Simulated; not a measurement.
HgSe:

```
CELL_PARAMETERS angstrom
0.00000 2.90461 2.90461
2.90461 0.00000 2.90461
2.90461 2.90461 0.00000
ATOMIC_POSITIONS crystal
Hg 0.00000 0.00000 0.00000
Se 0.50000 0.50000 0.50000
```

Measurements of this composition are mostly on another form, of space group No. 216.

* Program: an electronic-structure code
* Task: relaxation of cell and atoms
* Functional: HF
* Potentials or basis: built-in PAW
* Cutoff: 420 eV (not typed: the program's choice for these potentials)
* k mesh: 4 × 4 × 4
* Occupations: fermi-dirac, width 0.05 eV
* Spin: no spin polarisation

At the start: volume 24.51 Å³/atom.

Problem. Where does the relaxation end?

Solution. It ends after 5 steps and the volume is 25.84 Å³/atom (+5.4 %); space group Fm-3m (No. 225, to 0.05 Å).

The path:
| step | energy change (eV) | largest force (eV/Å) | volume (Å³) |
| --- | --- | --- | --- |
| 1 | 0.0000 | 0.0000 | 49.01 |
| 2 | 0.0028 | 0.0000 | 54.13 |
| 3 | -0.0227 | 0.0000 | 51.91 |
| 4 | -0.0234 | 0.0000 | 51.68 |
| 5 | -0.0303 | 0.0000 | 51.68 |

Final structure:
```
CELL_PARAMETERS angstrom
0.00000 2.95641 2.95641
2.95641 0.00000 2.95641
2.95641 2.95641 0.00000
ATOMIC_POSITIONS crystal
Hg 0.00000 0.00000 0.00000
Se 0.50000 0.50000 0.50000
```

Caveat: the k mesh is coarse (spacing up to 0.47 Å⁻¹), so the values aren't converged, least of all with exact exchange; the plane-wave basis is chosen anew once the cell has moved, so the energies of steps on either side of that aren't comparable; the pressure holds a Pulay correction of +0.4 GPa for the finite cutoff; the PAW data sets come from PBE, with cores solved anew for the run's functional, which leaves a small shift of forces and pressure.

Run time: the HF cell relaxation behind this (2 atoms in its input) took 86 s on one NVIDIA H100 GPU, with 2 threads of AMD EPYC 7R13 (Zen 3). The host was shared, so the time is rough. The program was a development build.
